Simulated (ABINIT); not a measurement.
CuO in ABINIT: convergence with nband

Input of the first run (nband 26); the others differ in this setting and in those tied to it:

File run.abi:

```
# Pseudopotentials
pp_dirpath "./"
pseudos "Cu.upf, O.upf"

# Structure
acell 3*1.0 Angstrom
rprim
     0.1896038200    -2.1722883700    -2.0431441000
    -2.0197235200     0.1062952100    -1.9598354900
     2.3832003700     2.2858393900    -4.3894430400
ntypat 2
znucl 29 8
natom 4
typat 1 1 2 2
xred
     0.4562322400     0.5306856300     0.4854117400
     0.9742842800     0.9858673900     0.0243612000
     0.8016626700     0.7447211200     0.7392802400
     0.2678208100     0.2387258700     0.2509468100
chkprim 0
chksymtnons 0
tolsym 1.0e-6

# Plane-wave basis
ecut 46.0

# k points
kptopt 1
ngkpt 6 6 3
nshiftk 1
shiftk 0.0 0.0 0.0

# Exchange and correlation
ixc 11

# Bands and occupations
nband 26
occopt 3
tsmear 0.05 eV

# SCF cycle
nstep 100
tolvrs 1.0e-10

# Output
iomode 3
prtwf 0
prtden 0
prteig 0
prtebands 0
enunit 1
prtvol 2
```

Potentials or basis: PseudoDojo NC SR PBE v0.4.1 standard.

Launch:

```sh
$ mpirun --bind-to none -np 4 abinit run.abi > log 2>&1
```

The cell isn't the ideal one: all atoms moved at random.

The cell comes from a database or a generator and needn't be the stable form of this composition.

Hardware: 4 MPI ranks on Arm Neoverse V1, on a shared host.

```csv
nband,"energy less the tightest run, at zero smearing (meV/atom)",SCF cycles,CPU time (s)
26,0.00,22,400
27,0.00,21,400
28,0.00,20,390
30,0.00,20,430
34,0.00,17,430
40,0.00,18,550
```

Against the tightest run, the energy stays within 1 meV/atom from 26 on. The tightest run that finished is the yardstick and may itself not be fully converged.

Caveat, for the tightest run too: the k mesh is coarse (spacing up to 0.41 Å⁻¹), so the values aren't converged; the run has no spin polarisation.
